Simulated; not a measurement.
The system is PbO (Litharge).

```
CELL_PARAMETERS angstrom
3.99000 0.00000 0.00000
0.00000 3.99000 0.00000
0.00000 0.00000 5.01000
ATOMIC_POSITIONS crystal
Pb 0.50000 0.00000 0.76000
Pb 0.00000 0.50000 0.24000
O 0.50000 0.50000 0.00000
O 0.00000 0.00000 0.00000
```

Base run:

```yaml
Program: an electronic-structure code
Functional: PBEsol
Potentials_or_basis: all-electron LAPW, scalar-relativistic
Cutoff: 294 eV
Density_cutoff: 1175 eV
Basis_error_allowed: 0.002 eV/atom
k_mesh: 7 × 7 × 6
Occupations: fermi-dirac, width 0.05 eV
Spin: no spin polarisation
```

Its results: band gap on the k mesh 1.36 eV, indirect (least direct gap 2.30 eV); pressure -0.9 GPa; largest force 0.326 eV/Å.

**Question.** The run is repeated on the same cell with these changes: functional from PBEsol to LDA. What comes out?

**Answer.** Band gap on the k mesh 1.38 eV, indirect (least direct gap 2.29 eV); pressure -3.6 GPa; largest force 0.599 eV/Å.

LDA binds more tightly than PBEsol, so the same cell stands under less pressure.

Caveats: spin-orbit coupling is left out, which as a rule narrows the gap of such compounds by several tenths of an eV; the mesh misses the band edges, which the band path finds closer together.

Not every run made on this cell is shown here.

Wall times with 4 atoms in the input: LDA band structure, 33 s; PBEsol band structure, 34 s. They ran on 2 threads of Arm Neoverse V2. Launch command: `dft run input.yaml --threads 2 --pin off --max-ram 6144MiB --backend cpu --events-out ev --progress --plain --runs-dir out`. This isn't a like-for-like benchmark. The hosts were shared, and the program was a development build.
